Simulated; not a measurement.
**K2Sn2O3: from a guess to a relaxed structure**

Level of theory: DFT PBE, scalar-relativistic, plane waves, PAW. Cutoff 420 eV, Gaussian smearing, Γ-centred meshes. Cell and atoms relax first on a coarse mesh and then on a finer one. In between, the cell is made exact in the group found at 0.06 Å. In metals the finer mesh still leaves noise of several meV/atom or more. The steps can't lower the symmetry of their start. No spin polarisation.

A trial structure of K2Sn2O3 was built thus: random cell by space group and Wyckoff sites (Fmmm, No. 69). The dimensions are guesses.

Space group Fmmm (No. 69). a = 6.617 Å, b = 9.575 Å, c = 11.831 Å, α = 90.00°, β = 90.00°, γ = 90.00°
```json
{"atom": "K", "site": "8i", "symmetry": "mm2", "x": "0.5000", "y": "0.0000", "z": "0.1856"}
{"atom": "Sn", "site": "8g", "symmetry": "2mm", "x": "0.8541", "y": "0.0000", "z": "0.0000"}
{"atom": "O", "site": "8h", "symmetry": "m2m", "x": "0.5000", "y": "0.3597", "z": "0.0000"}
{"atom": "O", "site": "4b", "symmetry": "mmm", "x": "0.5000", "y": "0.0000", "z": "0.0000"}
```

Energies over the elements count from the elements' standard structures at the same level (O₂ as a molecule), with no fitted energy shifts. The references include grey tin.

Problem. Which structure results?

Solution. The symmetry stays Fmmm (No. 69). The volume per atom grows by 40.1 %, from 26.8 to 37.5 Å³. The shortest distance goes from 1.65 Å (Sn–O) to 2.10 Å (Sn–O). The energy falls by about 2.8 eV/atom (the start's value is from the coarse mesh). The end is written in a standard setting, so origin, axes and order of atoms can differ from the start's. Conventional cell: a = 7.836 Å, b = 11.533 Å, c = 11.617 Å. K is surrounded by 1 O at 2.62 Å, 2 O at 3.42 Å and 4 Sn at 3.49–3.53 Å; Sn is surrounded by 2 O at 2.10 Å, 1 O at 2.31 Å, 1 Sn at 3.22 Å and 4 K at 3.49–3.53 Å; O on a site of symmetry mm2 is surrounded by 2 Sn at 2.10 Å; around O on a site of symmetry mmm lie 2 Sn at 2.31 Å and 2 K at 2.62 Å.

```cif
data_structure
_symmetry_space_group_name_H-M 'Fmmm'
_symmetry_Int_Tables_number 69
_cell_length_a 7.8360
_cell_length_b 11.5325
_cell_length_c 11.6168
_cell_angle_alpha 90.000
_cell_angle_beta 90.000
_cell_angle_gamma 90.000
_cell_volume 1049.80
loop_
_atom_site_label
_atom_site_type_symbol
_atom_site_symmetry_multiplicity
_atom_site_Wyckoff_symbol
_atom_site_fract_x
_atom_site_fract_y
_atom_site_fract_z
_atom_site_occupancy
K1 K 8 h 0.50000 0.77258 0.00000 1
Sn1 Sn 8 g 0.79469 0.00000 0.00000 1
O1 O 8 i 0.50000 0.00000 0.38358 1
O2 O 4 b 0.50000 0.00000 0.00000 1
```

Problem. How does it come out in energy, and is it a metal?

Solution. The formation energy is −0.64 eV/atom and the gap on the 8×8×8 mesh of the 7-atom cell is 0 eV (a metal).

The last run used Gaussian smearing of 0.10 eV. Weakly bound directions are ill-defined at this level, which has no dispersion term. A structure relaxed within its symmetry needn't be a true minimum. In all, the 4 runs took 22 min on 1 thread of Arm Neoverse V2 (shared host). Another cell of K2Sn2O3 relaxed alike, in C2, lies 0.79 eV/atom lower, so this cell isn't the stable form at this level.
